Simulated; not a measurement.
**LiCrO2: a prediction, then the measurements**

All numbers below come from DFT PBE, scalar-relativistic, plane waves, PAW.

Cutoff 420 eV; k points 12×12×12 on the computed 4-atom cell (Γ-centred); Gaussian smearing, width 0.02 eV; collinear spin from starting moments 0 2.66 0 0 μB.

Relaxed structure, symmetry kept:

```
Li Cr O
1.0
     1.47228    0.85002    4.79719
    -1.47228    0.85002    4.79719
     0.00000   -1.70004    4.79719
Li Cr O
1 1 2
Direct
  0.00000 0.00000 0.00000
  0.50000 0.50000 0.50000
  0.24117 0.24117 0.24117
  0.75883 0.75883 0.75883
```

* Space group: R-3m (No. 166)
* Volume per atom: 9.01 Å³
* Formation energy from the elements' standard states (uncorrected): -2.044 eV/atom
* Kohn–Sham band gap: 1.15 eV
* Löwdin character of the top 1 eV of the valence band: Cr 3d 79 %, O 2p 18 %
* Löwdin character of the lowest 1 eV of the conduction band: Cr 3d 81 %, O 2p 13 % (semilocal functionals without a Hubbard U place empty 3d levels too low)
* Bader charges (e): Li (1 in the cell) 0.90, Cr (1 in the cell) 1.69, O (2 in the cell) -1.29
* Total moment: 3.00 μB per cell
* Site moments (μB; atoms counted from 1 over the whole cell): Cr (atom 2) 2.42

The cell holds one magnetic atom, so it can only be ferromagnetic; an antiferromagnetic order may lie lower.

Only this magnetic start was tried.

**What was measured.**

From “7Li NMR, magnetic susceptibility, and heat capacity studies on the triangular lattice system LiCrO2”, 2006, arxiv:cond-mat/0612435, for a powder of LiCrO2: lattice constant a 2.8949 ± 0.0012 Å; lattice constant c 14.3886 ± 0.0098 Å.

A measured lattice constant a of LiCrO2 is 2.8949 Å (powder; the paper above); the calculated 2.945 Å misses it by +1.7 %. Measured lattice constant c of LiCrO2: 14.3886 Å (powder; the paper above). This calculation gives 14.392 Å (0.0 %). The calculation is for 0 K without zero-point motion. The calculated magnetic order may not be the real one, and cell, gap and energy hang on it, so these differences aren't the functional's alone.

Cost: 1 run of about 0.89 core-minutes, on Intel Xeon Platinum 8375C (Ice Lake) (shared hosts).